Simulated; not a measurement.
Relativistic treatment of HgPd

```
Hg Pd
1.0
     3.02995    0.00000    0.00000
     0.00000    3.02995    0.00000
     0.00000    0.00000    3.69200
Hg Pd
1 1
Direct
  0.00000 0.00000 0.00000
  0.50000 0.50000 0.50000
```

Atoms are numbered in the order listed.

The geometry is COD entry 1537801, unchecked; take it as a test cell.

Spin polarisation is left out, and whether a magnetic state lies lower isn't shown here.

One fixed cell is solved with PBE by full-potential LAPW under different relativistic treatments. Pressure is positive in compression.

The runs use a Γ-centred 12×12×10 k mesh, Fermi–Dirac smearing of 0.05 eV, basis error target 0.5 meV/atom, no spin polarisation.

```json
{"setting": "scalar-relativistic", "P (GPa)": "8.16"}
{"setting": "non-relativistic", "P (GPa)": "22.86"}
{"setting": "with spin–orbit coupling", "P (GPa)": "?"}
{"setting": "scalar-relativistic, inner shells corrected to Dirac", "P (GPa)": "?"}
```

(1) Fill in "P (GPa)" for the row "scalar-relativistic, inner shells corrected to Dirac".

(2) Give the missing entry: row "with spin–orbit coupling", column "P (GPa)".

Results:

(1) 8.23.

(2) 7.21.

Cost: 4 timed runs behind this (inputs of 2 atoms) took 73 s to 15 min of wall time each, on one thread (processor not recorded). The program was a development build.
